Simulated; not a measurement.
Space group I4/mmm (No. 139). a = 3.016 Å, b = 3.016 Å, c = 4.214 Å, α = 90.00°, β = 90.00°, γ = 90.00°
```csv
atom,site,symmetry,x,y,z
Co,2a,4/mmm,0.0000,0.0000,0.0000
O,2b,4/mmm,0.0000,0.0000,0.5000
```

Equation of state of this CoO structure (not necessarily the ground state), with shape and atoms relaxed at each volume where symmetry leaves them free. It has no gap at any of these volumes. Level of theory: DFT PBE, scalar-relativistic, plane waves, PAW.

Plane waves to 420 eV, a k mesh through Γ of 20×20×20 on the computed 2-atom cell and Gaussian smearing (0.10 eV); collinear spin.

| V (Å³/atom) | E − E(largest V) (meV/atom) | P (GPa) |
| --- | --- | --- |
| 8.434 | 51.68 | 24.60 |
| 8.721 | 14.67 | 16.95 |
| 9.009 | -10.34 | 10.78 |
| 9.297 | -24.45 | 5.08 |
| 9.584 | -29.07 | 0.00 |
| 9.872 | -24.77 | -4.82 |
| 10.159 | -18.56 | -6.56 |
| 10.542 | 0.00 | -9.03 |

Problem. Does one Birch–Murnaghan curve describe these points?

Solution. Not well: the fit leaves 0.64 meV/atom rms, which suggests a change of structure or state along the series.

The cell holds one magnetic atom, so it can only be ferromagnetic; an antiferromagnetic order may lie lower.

Wall times with 2 atoms in the input, where recorded: PBE cell relaxation, 87 s on one thread of Intel Xeon Platinum 8259CL (Skylake/Cascade Lake); PBE fixed-volume relaxation (5 runs), 67 s to 3.4 min each on one thread of Arm Neoverse V1. This isn't a like-for-like benchmark. The hosts were shared, and the program was a development build.
